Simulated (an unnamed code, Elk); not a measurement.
Files that Elk wrote for AlPt, in atomic units. Method: Elk 11.2.3 with local patches, DFT, PBE, all-electron APW+lo, Dirac cores, scalar-relativistic bands.

```
CELL_PARAMETERS angstrom
3.09155 0.00000 0.00000
0.00000 3.09155 0.00000
0.00000 0.00000 3.09155
ATOMIC_POSITIONS crystal
Al 0.00000 0.00000 0.00000
Pt 0.50000 0.50000 0.50000
```

Structure from Materials Project entry mp-10903 (possibly hypothetical), not relaxed further.

Settings: a Γ-centred 11×11×11 k mesh, Fermi–Dirac smearing of 0.0272 eV, R·Kmax = 8 on the mean sphere radius, lmax = 10, no spin polarisation; Elk's stock basis has no local orbital for empty d or f shells, so empty levels can lie too high; the unnamed code's LAPW agrees with Elk's plain run of this crystal in finding no gap (where the two part, Elk's levels and gaps are left out).

Spin polarisation is left out, and whether a magnetic state lies lower isn't shown here.

EVALCORE.OUT

```
Species :    1 (Al), atom :    1
 n =  1, l =  0, k =  1 :   -54.97892071    
 n =  2, l =  0, k =  1 :   -3.424383454    
Species :    2 (Pt), atom :    1
 n =  1, l =  0, k =  1 :   -2877.567240    
 n =  2, l =  0, k =  1 :   -504.7261918    
 n =  2, l =  1, k =  1 :   -483.6575676    
 n =  2, l =  1, k =  2 :   -420.1075968    
 n =  3, l =  0, k =  1 :   -118.1785794    
 n =  3, l =  1, k =  1 :   -108.7388144    
 n =  3, l =  1, k =  2 :   -94.76756988    
 n =  3, l =  2, k =  2 :   -79.08287754    
 n =  3, l =  2, k =  3 :   -76.07206763    
 n =  4, l =  0, k =  1 :   -25.01131477    
 n =  4, l =  1, k =  1 :   -21.00836231    
 n =  4, l =  1, k =  2 :   -17.68090915    
 n =  4, l =  2, k =  2 :   -11.13364466    
 n =  4, l =  2, k =  3 :   -10.51488496    
 n =  5, l =  0, k =  1 :   -3.237181051
```

LINENGY.OUT

```
Species : 1 (Al), atom : 1
 APW functions :
  l = 0, energy derivative = 0 :   0.1500000000    
  l = 1, energy derivative = 0 :   0.1500000000    
  l = 2, energy derivative = 0 :   0.1500000000    
  l = 3, energy derivative = 0 :   0.1500000000    
  l = 4, energy derivative = 0 :   0.1500000000    
  l = 5, energy derivative = 0 :   0.1500000000    
  l = 6, energy derivative = 0 :   0.1500000000    
  l = 7, energy derivative = 0 :   0.1500000000    
  l = 8, energy derivative = 0 :   0.1500000000    
  l = 9, energy derivative = 0 :   0.1500000000    
  l = 10, energy derivative = 0 :   0.1500000000    
 local-orbital functions :
  l.o. = 1, l = 0, energy derivative = 0 :   0.1500000000    
  l.o. = 1, l = 0, energy derivative = 1 :   0.1500000000    
  l.o. = 2, l = 1, energy derivative = 0 :   0.1500000000    
  l.o. = 2, l = 1, energy derivative = 1 :   0.1500000000    
  l.o. = 3, l = 1, energy derivative = 0 :   0.1500000000    
  l.o. = 3, l = 1, energy derivative = 0 :   -2.008238697    
  l.o. = 4, l = 1, energy derivative = 0 :   0.1500000000    
  l.o. = 4, l = 1, energy derivative = 1 :   0.1500000000    
  l.o. = 4, l = 1, energy derivative = 2 :   0.1500000000    
Species : 2 (Pt), atom : 1
 APW functions :
  l = 0, energy derivative = 0 :   0.1500000000    
  l = 1, energy derivative = 0 :   0.1500000000    
  l = 2, energy derivative = 0 :   0.1500000000    
  l = 3, energy derivative = 0 :   0.1500000000    
  l = 4, energy derivative = 0 :   0.1500000000    
  l = 5, energy derivative = 0 :   0.1500000000    
  l = 6, energy derivative = 0 :   0.1500000000    
  l = 7, energy derivative = 0 :   0.1500000000    
  l = 8, energy derivative = 0 :   0.1500000000    
  l = 9, energy derivative = 0 :   0.1500000000    
  l = 10, energy derivative = 0 :   0.1500000000    
 local-orbital functions :
  l.o. = 1, l = 0, energy derivative = 0 :   0.1500000000    
  l.o. = 1, l = 0, energy derivative = 1 :   0.1500000000    
  l.o. = 2, l = 1, energy derivative = 0 :   0.1500000000    
  l.o. = 2, l = 1, energy derivative = 1 :   0.1500000000    
  l.o. = 3, l = 2, energy derivative = 0 :   0.1500000000    
  l.o. = 3, l = 2, energy derivative = 1 :   0.1500000000    
  l.o. = 4, l = 3, energy derivative = 0 :   0.1500000000    
  l.o. = 4, l = 3, energy derivative = 1 :   0.1500000000    
  l.o. = 5, l = 3, energy derivative = 0 :   0.1500000000    
  l.o. = 5, l = 3, energy derivative = 0 :   -2.078737518    
  l.o. = 6, l = 1, energy derivative = 0 :   0.1500000000    
  l.o. = 6, l = 1, energy derivative = 0 :   -1.553187875    
  l.o. = 7, l = 2, energy derivative = 0 :   0.1500000000    
  l.o. = 7, l = 2, energy derivative = 0 :   0.3234182022    
  l.o. = 8, l = 3, energy derivative = 0 :   0.1500000000    
  l.o. = 8, l = 3, energy derivative = 1 :   0.1500000000    
  l.o. = 8, l = 3, energy derivative = 2 :   0.1500000000
```

(1) The reference level, the Fermi level, lies at 0.39844 Ha. How far below it, in eV, is the 2s level of the first atom?

Results:

(1) 104.02 eV.

Wall time of the runs with 2 atoms in the input: unnamed code, 12 s on one thread (processor not recorded). The unnamed code was a development build.
